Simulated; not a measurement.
An input for the program (CSO):

File input.yaml:

```yaml
crystal:
  lattice:
    - [3.2939890256, 1.9017854506, 2.0235195782]
    - [-3.2939890256, 1.9017854506, 2.0235195782]
    - [0.0, -3.8035709013, 2.0235195782]
  atoms:
    - { symbol: S, position: [0.541004, 0.541004, 0.541004] }
    - { symbol: O, position: [0.991493, 0.991493, 0.991493] }
    - { symbol: C, position: [0.797703, 0.797703, 0.797703] }
hamiltonian:
  xc:
    exchange: hjs_pbesol
    correlation: pbesol
    exx: { coeff: 0.25, omega: 0.207 }
  pseudopotentials: { kind: paw }
  dispersion: d4
kpoints:
  mp_grid: { grid: [4, 4, 4] }
scf:
  occupations: { method: tetrahedron }
output:
  forces: true
  stress: true
```

Potentials or basis: built-in PAW.

Launch:

```console
$ dft run input.yaml --threads 2 --pin off --max-ram 5632MiB --backend cpu --events-out ev --progress --plain --runs-dir out
```

Question: How does this run end?

Answer: The run stopped without a result. It printed:

Output:

```text
Error: 2 input errors — fix all and re-run
```

Timing: the HSEsol+D4 single point behind this (3 atoms in its input) lasted 0.06 s of wall time on 2 threads of Intel Xeon at 2.5 GHz (Skylake/Cascade Lake). The host was shared, so the time is rough. The program was a development build.
